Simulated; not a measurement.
Method: DFT PBE, scalar-relativistic, plane waves, PAW. Settings: cutoff 420 eV, Γ-centred meshes spaced at most about 0.3 Å⁻¹ (2π included), Gaussian smearing. No spin polarisation.

These are static total energies at zero pressure.

Problem. Which of these relaxed structures of ScI₃ is the lowest in energy?
A.

```xyz
4
Lattice="0.0000 3.9531 3.9531 3.9531 0.0000 3.9531 3.9531 3.9531 0.0000" Properties=species:S:1:pos:R:3 pbc="T T T"
Sc    0.0000    0.0000    0.0000
I     1.9766    1.9766    1.9766
I     5.9297    5.9297    5.9297
I     3.9531    3.9531    3.9531
```

B.

```xyz
4
Lattice="5.7675 0.0000 0.0000 0.0000 5.7675 0.0000 0.0000 0.0000 5.7675" Properties=species:S:1:pos:R:3 pbc="T T T"
Sc    0.0000    0.0000    0.0000
I     2.8838    0.0000    0.0000
I     0.0000    2.8838    0.0000
I     0.0000    0.0000    2.8838
```

C.

```xyz
8
Lattice="11.7015 0.0000 0.0000 -5.8507 10.1338 0.0000 0.0000 0.0000 3.8091" Properties=species:S:1:pos:R:3 pbc="T T T"
Sc    0.0000    6.7558    2.8568
Sc    5.8507    3.3779    0.9523
I     0.0000    4.5412    0.9523
I     1.9180    7.8632    0.9523
I    -1.9180    7.8632    0.9523
I     5.8507    5.5926    2.8568
I     3.9328    2.2706    2.8568
I     7.7687    2.2706    2.8568
```

Solution. C. The next of these, B, lies 124 meV/atom higher. Forms: C P6_3/mmc; B ReO3 type, Pm-3m; A BiF3 (D0_3) type, Fm-3m. Counting I atoms around Sc (those within 1.25 times the shortest such distance or 1.15 times the sum of covalent radii, 1.27 where that leaves under three; a plus sign parts nearer from farther groups): C has Sc 6; B has Sc 6; A has Sc 8+6. Origin: A and B, invented; C, reached from a Materials Project cell. Shaken at random and relaxed again, B falls into a cell with space group P4mm (No. 99), 9 meV/atom lower, so it is a saddle point or a shallow minimum.

No dispersion correction is applied, so the spacing and binding between layers, chains or molecules are poorly described (P6_3/mmc), and this can change margins and order among such cells. Spin–orbit coupling, which can matter for I, is left out. Cells without such a test can be saddle points. Some types were kept out of the candidates beforehand, so the set may lack a known form.
